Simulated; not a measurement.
Geometry optimisation: input, command and trajectory.

```yaml
crystal:
  lattice:
    - [2.6188421338, -8.8418526535, 0.0]
    - [2.6188421338, 8.8418526535, 0.0]
    - [-0.875774481, 0.0, 5.1242561015]
  atoms:
    - { symbol: Al, position: [0.85314796, 0.85314796, 0.48601672] }
    - { symbol: Al, position: [0.49551232, 0.49551232, 0.84769857] }
    - { symbol: Al, position: [0.26704419, 0.42101877, 0.31074862] }
    - { symbol: Al, position: [0.42101877, 0.26704419, 0.31074862] }
    - { symbol: Al, position: [0.0665712, 0.30307152, 0.784129] }
    - { symbol: Al, position: [0.30307152, 0.0665712, 0.784129] }
    - { symbol: Al, position: [0.69976736, 0.9489604, 0.19364318] }
    - { symbol: Al, position: [0.9489604, 0.69976736, 0.19364318] }
    - { symbol: Al, position: [0.07410418, 0.54249637, 0.41963281] }
    - { symbol: Al, position: [0.54249637, 0.07410418, 0.41963281] }
    - { symbol: Al, position: [0.72653751, 0.22706686, 0.92843811] }
    - { symbol: Al, position: [0.22706686, 0.72653751, 0.92843811] }
    - { symbol: W, position: [0.0095602, 0.0095602, 0.00682451] }
    - { symbol: W, position: [0.53366471, 0.80679383, 0.67000999] }
    - { symbol: W, position: [0.80679383, 0.53366471, 0.67000999] }
basis:
  ecutwfc: 420
kpoints:
  mp_grid: { grid: [8, 8, 8] }
hamiltonian:
  xc: pbe
scf:
  occupations: { method: gaussian, width: 0.1 }
output:
  forces: true
  stress: true
  eigenvalues: true
relax:
  adjacent_minimum: "off"
  f_tol: 0.005
  max_steps: 80
  cell: { stress_tol: 0.05 }
```

```bash
dft run input.yaml --threads 4 --pin off --max-ram 9216MiB --backend cpu --events-out ev --progress --plain --runs-dir out
```

Level of theory: DFT PBE, scalar-relativistic, plane waves, PAW.

Of 6 frames 6 are shown, positions in Å and forces in eV/Å; the SCF threshold varies from step to step. Steps run on the plane waves of an earlier cell, with a Pulay correction in the pressure. The basis is chosen afresh for the last frame, the zero of the energies, and at times for earlier ones too; energy and pressure step there, also at an unchanged geometry.

```xyz
15
Lattice="2.6188 -8.8419 0.0000 2.6188 8.8419 0.0000 -0.8758 0.0000 5.1243" Properties=species:S:1:pos:R:3:forces:R:3 pbc="T T T" step=1 free_energy_over_end_meV_per_atom=3.45 pressure_GPa=2.91
Al    4.0429    0.0000    2.4905    0.0265    0.0000   -0.0045
Al    1.8529    0.0000    4.3438   -0.0130    0.0000   -0.0016
Al    1.5298    1.3614    1.5924    0.0012    0.0104   -0.0235
Al    1.5298   -1.3614    1.5924    0.0012   -0.0104   -0.0235
Al    0.2813    2.0911    4.0181    0.0292    0.0339   -0.0217
Al    0.2813   -2.0911    4.0181    0.0292   -0.0339   -0.0217
Al    4.1482    2.2033    0.9923   -0.0435    0.0212    0.0315
Al    4.1482   -2.2033    0.9923   -0.0435   -0.0212    0.0315
Al    1.2473    4.1415    2.1503    0.0085   -0.0119   -0.0694
Al    1.2473   -4.1415    2.1503    0.0085    0.0119   -0.0694
Al    1.6842   -4.4162    4.7576   -0.0103    0.0141    0.0569
Al    1.6842    4.4162    4.7576   -0.0103   -0.0141    0.0569
W     0.0441    0.0000    0.0350   -0.0949    0.0000   -0.0359
W     2.9237    2.4150    3.4333    0.0556    0.0222    0.0472
W     2.9237   -2.4150    3.4333    0.0556   -0.0222    0.0472
15
Lattice="2.6491 -8.9500 -0.0085 2.6491 8.9500 -0.0085 -0.9025 0.0000 5.1900" Properties=species:S:1:pos:R:3:forces:R:3 pbc="T T T" step=2 free_energy_over_end_meV_per_atom=1.51 pressure_GPa=-1.66
Al    4.0808    0.0000    2.5105    0.0029    0.0000    0.0638
Al    1.8536    0.0000    4.3861    0.0864    0.0000    0.0090
Al    1.5376    1.3778    1.6090   -0.0146   -0.0037    0.0317
Al    1.5376   -1.3778    1.6090   -0.0146    0.0037    0.0317
Al    0.2756    2.1125    4.0701   -0.0330    0.0086   -0.0208
Al    0.2756   -2.1125    4.0701   -0.0330   -0.0086   -0.0208
Al    4.1815    2.2203    0.9965   -0.0311   -0.0324   -0.0300
Al    4.1815   -2.2203    0.9965   -0.0311    0.0324   -0.0300
Al    1.2740    4.2015    2.1649    0.0325    0.0085    0.0136
Al    1.2740   -4.2015    2.1649    0.0325   -0.0085    0.0136
Al    1.6876   -4.4747    4.8044   -0.0066   -0.0061   -0.0166
Al    1.6876    4.4747    4.8044   -0.0066    0.0061   -0.0166
W     0.0393    0.0000    0.0398    0.0279    0.0000    0.0007
W     2.9464    2.4468    3.4677   -0.0058    0.0150   -0.0146
W     2.9464   -2.4468    3.4677   -0.0058   -0.0150   -0.0146
15
Lattice="2.6395 -8.9099 -0.0063 2.6395 8.9099 -0.0063 -0.8950 0.0000 5.1656" Properties=species:S:1:pos:R:3:forces:R:3 pbc="T T T" step=3 free_energy_over_end_meV_per_atom=0.21 pressure_GPa=-0.08
Al    4.0698    0.0000    2.5060    0.0091    0.0000    0.0070
Al    1.8564    0.0000    4.3710    0.0154    0.0000    0.0079
Al    1.5307    1.3724    1.6051   -0.0089   -0.0024    0.0051
Al    1.5307   -1.3724    1.6051   -0.0089    0.0024    0.0051
Al    0.2769    2.1057    4.0490   -0.0070    0.0084   -0.0027
Al    0.2769   -2.1057    4.0490   -0.0070   -0.0084   -0.0027
Al    4.1625    2.2098    0.9913   -0.0117   -0.0127   -0.0026
Al    4.1625   -2.2098    0.9913   -0.0117    0.0127   -0.0026
Al    1.2733    4.1819    2.1557    0.0155    0.0093    0.0003
Al    1.2733   -4.1819    2.1557    0.0155   -0.0093    0.0003
Al    1.6853   -4.4536    4.7866   -0.0043   -0.0028    0.0020
Al    1.6853    4.4536    4.7866   -0.0043    0.0028    0.0020
W     0.0409    0.0000    0.0382    0.0089    0.0000    0.0002
W     2.9397    2.4368    3.4537   -0.0004   -0.0020   -0.0095
W     2.9397   -2.4368    3.4537   -0.0004    0.0020   -0.0095
15
Lattice="2.6390 -8.9124 -0.0067 2.6390 8.9124 -0.0067 -0.8957 0.0000 5.1648" Properties=species:S:1:pos:R:3:forces:R:3 pbc="T T T" step=4 free_energy_over_end_meV_per_atom=0.17 pressure_GPa=0.00
Al    4.0712    0.0000    2.5066   -0.0019    0.0000   -0.0073
Al    1.8564    0.0000    4.3714   -0.0061    0.0000    0.0033
Al    1.5219    1.3740    1.6082    0.0062   -0.0084    0.0056
Al    1.5219   -1.3740    1.6082    0.0062    0.0084    0.0056
Al    0.2764    2.1099    4.0500    0.0050   -0.0063   -0.0026
Al    0.2764   -2.1099    4.0500    0.0050    0.0063   -0.0026
Al    4.1520    2.2030    0.9857   -0.0059    0.0004    0.0036
Al    4.1520   -2.2030    0.9857   -0.0059   -0.0004    0.0036
Al    1.2868    4.1914    2.1542    0.0033   -0.0006    0.0008
Al    1.2868   -4.1914    2.1542    0.0033    0.0006    0.0008
Al    1.6842   -4.4561    4.7871   -0.0014    0.0011   -0.0005
Al    1.6842    4.4561    4.7871   -0.0014   -0.0011   -0.0005
W     0.0426    0.0000    0.0363   -0.0036    0.0000    0.0090
W     2.9392    2.4370    3.4506   -0.0014    0.0101   -0.0095
W     2.9392   -2.4370    3.4506   -0.0014   -0.0101   -0.0095
15
Lattice="2.6398 -8.9110 -0.0069 2.6398 8.9110 -0.0069 -0.8963 0.0000 5.1644" Properties=species:S:1:pos:R:3:forces:R:3 pbc="T T T" step=5 free_energy_over_end_meV_per_atom=0.16 pressure_GPa=0.00
Al    4.0712    0.0000    2.5054    0.0011    0.0000    0.0013
Al    1.8568    0.0000    4.3727   -0.0024    0.0000   -0.0004
Al    1.5220    1.3726    1.6092   -0.0006    0.0026    0.0004
Al    1.5220   -1.3726    1.6092   -0.0006   -0.0026    0.0004
Al    0.2766    2.1088    4.0493    0.0004   -0.0009    0.0001
Al    0.2766   -2.1088    4.0493    0.0004    0.0009    0.0001
Al    4.1516    2.2024    0.9850    0.0008   -0.0001    0.0013
Al    4.1516   -2.2024    0.9850    0.0008    0.0001    0.0013
Al    1.2892    4.1912    2.1533    0.0002   -0.0003    0.0016
Al    1.2892   -4.1912    2.1533    0.0002    0.0003    0.0016
Al    1.6845   -4.4556    4.7861   -0.0004    0.0010   -0.0010
Al    1.6845    4.4556    4.7861   -0.0004   -0.0010   -0.0010
W     0.0421    0.0000    0.0369    0.0042    0.0000   -0.0013
W     2.9400    2.4374    3.4494   -0.0019   -0.0008   -0.0022
W     2.9400   -2.4374    3.4494   -0.0019    0.0008   -0.0022
15
Lattice="2.6398 -8.9110 -0.0069 2.6398 8.9110 -0.0069 -0.8963 0.0000 5.1644" Properties=species:S:1:pos:R:3:forces:R:3 pbc="T T T" step=6 free_energy_over_end_meV_per_atom=0.00 pressure_GPa=0.01
Al    4.0712    0.0000    2.5054    0.0010    0.0000    0.0015
Al    1.8568    0.0000    4.3727   -0.0023    0.0000   -0.0004
Al    1.5220    1.3726    1.6092   -0.0006    0.0027    0.0004
Al    1.5220   -1.3726    1.6092   -0.0006   -0.0027    0.0004
Al    0.2766    2.1088    4.0493    0.0004   -0.0009    0.0000
Al    0.2766   -2.1088    4.0493    0.0004    0.0009    0.0000
Al    4.1516    2.2024    0.9850    0.0008    0.0000    0.0013
Al    4.1516   -2.2024    0.9850    0.0008    0.0000    0.0013
Al    1.2892    4.1912    2.1533    0.0002   -0.0003    0.0016
Al    1.2892   -4.1912    2.1533    0.0002    0.0003    0.0016
Al    1.6845   -4.4556    4.7861   -0.0004    0.0010   -0.0009
Al    1.6845    4.4556    4.7861   -0.0004   -0.0010   -0.0009
W     0.0421    0.0000    0.0369    0.0042    0.0000   -0.0013
W     2.9400    2.4374    3.4494   -0.0019   -0.0009   -0.0022
W     2.9400   -2.4374    3.4494   -0.0019    0.0009   -0.0022
```

Time: 5.2 min on 4 threads of Arm Neoverse V1 (shared host), peak memory 1.7 GiB.

Spin–orbit coupling is left out, which can shift energies with elements as heavy as these.